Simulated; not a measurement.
Runs of the program on CuO (Tenorite). It takes space group Cc (No. 9, monoclinic). Conventional cell: a = 4.689 Å, b = 3.427 Å, c = 5.132 Å, α = 90.00°, β = 99.65°, γ = 90.00°. Cu (site symmetry 1) is surrounded by 4 O at 1.91 to 2.02 Å. O (site symmetry 1) is surrounded by 4 Cu at 1.91 to 2.02 Å.

```tsv
potentials or basis	cutoff (eV)	gap on the mesh (eV)	pressure (GPa)	largest force (eV/Å)
PseudoDojo standard (PBE files)	1252	none	5.5	0.76
SSSP efficiency PAW	1225	none	5.9	0.77
SPMS NC	1034	none	(a)	0.78
PseudoDojo stringent (PBE files)	1415	none	5.5	0.76
NC	1252	none	5.7	0.77
built-in PAW earlier set	1050	none	5.7	0.76
JTH PAW	1380	none	6.0	0.77
built-in PAW	420	none	5.7	0.76
built-in PAW earlier set	930	none	5.7	0.76
```

Alike in all rows: task band structure; level PBE; no spin polarisation; cell as given; k mesh 10 × 10 × 5; smearing fermi-dirac 0.05 eV.

Question: Estimate the missing entries.

Answer: (a) 6.1.

Caveats: the run has no spin polarisation; semilocal functionals often make such compounds metallic where correlation or magnetic order opens a gap, which also shifts bond lengths.

A gap of «none» marks a metal or a gap under the smearing width.

The runs don't all hold the same shells in valence.

Timing: 9 timed runs behind this (PBE band structure; inputs of 4 atoms) took 11 to 41 s of wall time each (median 34 s), on 2 threads of Intel Xeon 6975P-C (Granite Rapids). Launch command: `dft run input.yaml --threads 2 --pin off --max-ram 5632MiB --backend cpu --events-out ev --progress --plain --runs-dir out`. The hosts were shared, and the program was a development build.
